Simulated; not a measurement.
A run of the program:

File input:

```
crystal:
  lattice:
    - [2.99455485, 0.0, 0.0]
    - [0.0, 2.99455485, 0.0]
    - [0.0, 0.0, 2.99455485]
  atoms:
    - { symbol: Ir, position: [0.5, 0.5, 0.5] }
    - { symbol: Al, position: [0.0, 0.0, 0.0] }
hamiltonian:
  xc: hf
  pseudopotentials: { kind: paw }
kpoints:
  mp_grid: { grid: [5, 5, 5] }
scf:
  occupations: { method: fermi_dirac, width: 0.05 }
output:
  forces: true
  stress: true
  eigenvalues: true
relax:
  f_tol: 0.01
  max_steps: 40
  cell: { stress_tol: 0.05 }
```

Hardware: 1 × NVIDIA H100 80GB HBM3 with 2 threads of AMD EPYC 7R13 Processor (Zen 3) (shared host).

Task: How long does it take, and how much memory?

Result: Run time: 19 s on 1 × NVIDIA H100 80GB HBM3 with 2 threads of AMD EPYC 7R13 Processor (Zen 3), with other jobs on the host, peak memory 1.6 GiB. Counts: scf iterations 77, plane waves 485, k points 10, bands 14, ion steps 4.
